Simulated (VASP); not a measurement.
Wanted: the native input for a VASP 6.6.1 run.

- Task: single point
- Functional: PBE
- Potentials or basis: VASP PAW PBE potentials, release 64 (Hf_pv, S)
- Cutoff: 520 eV
- k mesh: 15 × 15 × 12
- Occupations: gaussian, width 0.1 eV
- Spin: no spin polarisation
- Dipole correction: no
- Further INCAR settings: ALGO = Normal; EDIFF = 1e-07; NBANDS = 15

The structure of HfS lies in POSCAR:

```
HfS
1.0
    3.3938620984      0.0000000000      0.0000000000
   -1.6969310492      2.9391707941      0.0000000000
    0.0000000000      0.0000000000      3.7466460405
Hf S
1 1
Direct
    0.0000000000      0.0000000000      0.0000000000
    0.6666666700      0.3333333300      0.5000000000
```

The cell comes from a database or a generator and needn't be the stable form of this composition.

The cell isn't the ideal one: strained and moved within the space group.

The input as run:

INCAR

```
PREC = Accurate
ENCUT = 520
EDIFF = 1E-7
ISMEAR = 0
SIGMA = 0.1
LREAL = F
LASPH = T
NELM = 100
ALGO = Normal
ISIF = 2
LWAVE = F
LCHARG = F
GGA = PE
NBANDS = 15
```

KPOINTS

```
Automatic mesh
0
Gamma
  15 15 12
```

Potentials or basis: VASP PAW PBE potentials, release 64 (Hf_pv, S).

Run with:

```bash
$ cat potpaw_PBE.64/Hf_pv/POTCAR potpaw_PBE.64/S/POTCAR > POTCAR
$ mpirun -np 1 vasp_std > vasp.out
```

It gave:

```yaml
Pressure: -10.9 GPa
Band_gap_on_the_k_mesh: none (metal or under the smearing width)
```

It took 66 s on 1 thread of Intel(R) Xeon(R) Platinum 8375C CPU @ 2.90GHz (Ice Lake), on a shared host, peak memory 0.24 GiB.
